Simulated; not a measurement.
## SrVO3: a scan of SCF settings

We look at SrVO3: an experimental structure (space group Pm-3m), with 5 atoms per cell. Source: COD entry 1512118; it may be a high-temperature, high-pressure or metastable form.

```
CELL_PARAMETERS angstrom
3.84250 0.00000 0.00000
0.00000 3.84250 0.00000
0.00000 0.00000 3.84250
ATOMIC_POSITIONS crystal
Sr 0.00000 0.00000 0.00000
V 0.50000 0.50000 0.50000
O 0.50000 0.00000 0.50000
O 0.00000 0.50000 0.50000
O 0.50000 0.50000 0.00000
```

Site labels below count the atoms in this order, from 1.

Method: DFT, r2SCAN, PAW, plane waves, scalar-relativistic (development build ahead of 0.2.0).

```json
{"Plane-wave cutoff": "500 eV", "k-point mesh": "6×6×6 (Γ-centred)", "Occupations": "Fermi–Dirac smearing, 0.03 eV", "Spin": "collinear, starting moments V2 2.00 μB"}
```

Site moments are integrals over atomic spheres and don't add up to the total.

The starting density is a sum of atomic densities. β is the mixing step of the charge; the magnetisation has a step of its own, which the program sets unless it is named.

A semilocal functional without U tends to delocalise d and f electrons, and can give a metal where the real compound is an insulator. A small moment in a metal is sensitive to the mesh and the smearing. With one magnetic atom in the cell its copies can only be parallel; orders in a larger cell may lie lower. Only one magnetic start was run, with no search, so the state need not be the lowest.

The run was started with:
```sh
dft run input.yaml --threads 2 --pin off --max-ram 5120MiB --backend cpu --events-out ev --progress --plain --runs-dir out
```

Machine: 2 threads of Intel(R) Xeon(R) Platinum 8375C CPU @ 2.90GHz (Ice Lake), on a shared host.

One run per row. The search for lower states is off throughout, and rows that name a mixer don't switch to direct minimisation unless they say so. “A, then B” is a new run with the settings A changed by B. Counts include iterations that the program adds to test a close or to solve more bands, and some failed runs stop two short of their limit.

```tsv
settings	iteration limit	outcome	wall time (s)	result against the default run
default SCF settings	default	converged in 31 iterations	10	reference
unknown mixer pulay2	default	input refused	0.02	YAML parse error: error: line 24 column 24: unknown variant `pulay2`, expected one of auto, anderson, broyden, msr1 [...]
linear mixing, β 0.2, no preconditioner	80	converged in 68 iterations	19	the same free energy
Anderson, β 1.0, history 4, no preconditioner	80	converged in 18 iterations	7.6	the same free energy
linear mixing, β 0.4, Kerker	80	converged in 33 iterations	9.4	the same free energy
linear mixing, β 0.7, no preconditioner	80	not converged after 80 iterations	110	cycles
linear mixing, β 0.7, no preconditioner, then Kerker preconditioner added	80	not converged after 80 iterations	32	oscillates
linear mixing, β 0.7, no preconditioner, then β lowered to 0.175	80	converged in 78 iterations	21	the same free energy
linear mixing, β 0.7, no preconditioner, then a switch to direct minimisation allowed after 20 iterations, with a limit of 80	80	converged in 61 iterations	100	the same free energy
linear mixing, β 0.7, no preconditioner, then mixing history raised to 8	80	converged in 16 iterations	6.6	the same free energy
fixed occupations	80	input refused	0.16	inconsistent input (scf.occupations.method, magnetization): a σ = 0 step fill (method: fixed, [...]
fixed occupations, then Fermi–Dirac smearing of 0.1 eV	80	converged in 18 iterations	7.1	free energy shifted by -7.0 meV/atom, zero-width estimate shifted by -1.9 meV/atom, pressure -0.4 GPa against -0.9, moments V2 0.78 μB against V2 0.69
Broyden, β 0.5, preconditioner Resta	80	converged in 25 iterations	9.4	the same free energy, Resta's filter was dropped, as the levels read as a metal's, so the mixing went unfiltered
Broyden, β 0.3, history 4, no preconditioner	80	converged in 29 iterations	10	the same free energy
direct minimisation	150	converged in 12 iterations	14	the same free energy
```

With the default settings (Broyden mixing, preconditioner Kerker) the run converges, spin-polarised, site moments V2 0.69 μB, total 0.84 μB per cell, no gap on the k-mesh. At the default threshold and band count the same state takes 12 iterations at best (“direct minimisation”) and 78 at worst (“linear mixing, β 0.7, no preconditioner, then β lowered to 0.175”). 4 of 15 runs gave no result.
